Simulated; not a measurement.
WN2:

```
CELL_PARAMETERS angstrom
2.91641 0.00000 0.00000
-1.45821 2.52569 0.00000
0.00000 0.00000 3.90111
ATOMIC_POSITIONS crystal
W 0.66667 0.33333 0.50000
N 0.00000 0.00000 0.18175
N 0.00000 0.00000 0.81825
```

The cell comes from a database or a generator and needn't be the stable form of this composition.

Base run:

```yaml
Program: an electronic-structure code
Functional: PBE
Potentials_or_basis: built-in PAW
Cutoff: "420 eV (not typed: the program's choice for these potentials)"
k_mesh: 10 × 10 × 7
Occupations: fermi-dirac, width 0.05 eV
Spin: no spin polarisation
```

Its results: pressure 3.3 GPa; largest force 0.038 eV/Å.

Question: After a change of settings the same cell gave: pressure -12.9 GPa; largest force 0.092 eV/Å. Which change was it?
A. functional from PBE to BLYP
B. functional from PBE to r2SCAN; cutoff from 420 eV (not typed: the program's choice for these potentials) to 500 eV (not typed: the program's choice for these potentials)
C. functional from PBE to PBEsol
D. functional from PBE to LDA

Answer: D.

LDA binds more tightly than PBE, so the same cell stands under less pressure.

Caveats: the PAW data sets come from PBE, with cores solved anew for the run's functional, which leaves a small shift of forces and pressure (some runs).

Cost: 7 timed runs behind this (inputs of 3 atoms) took 3.6 to 6.6 s of wall time each (median 4.1 s), on 2 threads of Intel Xeon at 2.7 GHz. Of these: PBEsol band structure, 3.6 s; BLYP band structure, 3.9 s; PBE band structure, 4 s; LDA band structure, 4.5 s; r2SCAN band structure, 6.6 s. Each time covers all that its run computed. The hosts were shared, so the times are rough. The program was a development build.
